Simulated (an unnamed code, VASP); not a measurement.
## Two plane-wave programs on ZrH2

File INCAR:

```
ALGO     = Normal         # electronic algorithm
EDIFF    = 1E-7           # SCF threshold, eV
ENCUT    = 520            # plane-wave cutoff, eV
GGA      = PE             # functional
ISIF     = 2              # what is computed and relaxed
ISMEAR   = -1             # smearing method
LASPH    = True           # aspherical terms in the spheres
LCHARG   = False          # write CHGCAR
LREAL    = False          # projectors in reciprocal space
LWAVE    = False          # write WAVECAR
NBANDS   = 14             # bands
NELM     = 80             # most SCF steps
PREC     = Accurate       # precision mode
SIGMA    = 0.05           # smearing width, eV
```

The input KPOINTS:

```
k-points
0
Gamma
  10 10 10
```

POSCAR

```
ZrH2
1.0
    0.0000000000      2.4092250000      2.4092250000
    2.4092250000      0.0000000000      2.4092250000
    2.4092250000      2.4092250000      0.0000000000
Zr H
1 2
Direct
    0.0000000000      0.0000000000      0.0000000000
    0.2500000000      0.2500000000      0.2500000000
    0.7500000000      0.7500000000      0.7500000000
```

input.yaml

```yaml
crystal:
  lattice:
    - [0.0, 2.409225, 2.409225]
    - [2.409225, 0.0, 2.409225]
    - [2.409225, 2.409225, 0.0]
  atoms:
    - { symbol: Zr, position: [0.0, 0.0, 0.0] }
    - { symbol: H, position: [0.25, 0.25, 0.25] }
    - { symbol: H, position: [0.75, 0.75, 0.75] }
hamiltonian:
  xc: pbe
  pseudopotentials: { kind: paw }
kpoints:
  mp_grid: { grid: [10, 10, 10] }
scf:
  occupations: { method: fermi_dirac, width: 0.05 }
output:
  forces: true
  stress: true
  eigenvalues: true
```

The cell is a database's computed one.

Alike in both runs: task single point; functional PBE; k mesh 10 × 10 × 10; occupations fermi-dirac, width 0.05 eV; no spin polarisation.

```csv
,VASP,unnamed code
version,VASP 6.6.1,unnamed code
potentials or method,"VASP PAW PBE potentials, release 64 (Zr_sv, H)",unnamed-code PAW
plane-wave cutoff (eV),520,420
valence electrons in the cell,14,14
```

```tsv
	VASP	unnamed code	unnamed code less VASP
gap on the k mesh at the Fermi level (eV)	none	none	-
pressure (GPa)	-0.9	-0.9	+0.01
```

A gap of «none» marks a metal or a gap that the smearing closes. The functional is the same, so the differences come from potentials, cutoffs and numerics.

Cost of the runs:

- unnamed code: 0.63 s of wall time on 2 threads of an Arm Neoverse V1, started by `dft run input.yaml --threads 2 --pin off --max-ram 5120MiB --backend cpu --events-out ev --progress --plain --runs-dir out`.

Each time is that of a single run on a shared host, so it is rough. A time includes anything else that the run computed. The unnamed code was a development build.
